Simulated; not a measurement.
Cost of a DFT run on BaCrO4

```yaml
crystal:
  lattice:
    - [9.103, 0.0, 0.0]
    - [0.0, 5.526, 0.0]
    - [0.0, 0.0, 7.337]
  atoms:
    - { symbol: Ba, position: [0.1844, 0.25, 0.1587] }
    - { symbol: Ba, position: [0.3156, 0.75, 0.6587] }
    - { symbol: Ba, position: [0.6844, 0.25, 0.3413] }
    - { symbol: Ba, position: [0.8156, 0.75, 0.8413] }
    - { symbol: Cr, position: [0.064, 0.25, 0.69] }
    - { symbol: Cr, position: [0.436, 0.75, 0.19] }
    - { symbol: Cr, position: [0.564, 0.25, 0.81] }
    - { symbol: Cr, position: [0.936, 0.75, 0.31] }
    - { symbol: O, position: [0.908, 0.25, 0.612] }
    - { symbol: O, position: [0.592, 0.75, 0.112] }
    - { symbol: O, position: [0.408, 0.25, 0.888] }
    - { symbol: O, position: [0.092, 0.75, 0.388] }
    - { symbol: O, position: [0.187, 0.25, 0.543] }
    - { symbol: O, position: [0.313, 0.75, 0.043] }
    - { symbol: O, position: [0.687, 0.25, 0.957] }
    - { symbol: O, position: [0.813, 0.75, 0.457] }
    - { symbol: O, position: [0.079, 0.034, 0.813] }
    - { symbol: O, position: [0.421, 0.966, 0.313] }
    - { symbol: O, position: [0.579, 0.466, 0.687] }
    - { symbol: O, position: [0.921, 0.534, 0.187] }
    - { symbol: O, position: [0.921, 0.966, 0.187] }
    - { symbol: O, position: [0.579, 0.034, 0.687] }
    - { symbol: O, position: [0.421, 0.534, 0.313] }
    - { symbol: O, position: [0.079, 0.466, 0.813] }
kpoints:
  mp_grid: { grid: [2, 4, 3] }
scf:
  occupations: { method: fermi_dirac, width: 0.02 }
hamiltonian:
  xc: pbe
  pseudopotentials: { kind: paw }
output:
  forces: true
  stress: true
  populations: true
  efg:
    quadrupole_moments_barn: { Ba: 0.236, Cr: -0.15, O: -0.02558 }
    contact_densities: true
relax:
  f_tol: 0.02
  max_steps: 60
```

```sh
dft run input.yaml --threads 4 --pin off --max-ram 8192MiB --backend cpu --events-out ev --progress --plain --runs-dir out
```

It runs on 4 threads of Intel Xeon Platinum 8488C (Sapphire Rapids) (x86_64; 64 cores open to the job, memory cap 8.0 GiB, no GPU), a shared host with a load of 0.6 a core.

Question: Estimate the wall time and the peak memory.

Answer: About 70 s of wall time (4.1 min of CPU time) and 1.5 GiB. The run holds 192 valence electrons in 120 bands, about 7213 plane waves a k-point and 12 irreducible k-points, and took 50 SCF iterations, over 7 ionic steps. Times on a shared host vary by tens of per cent.
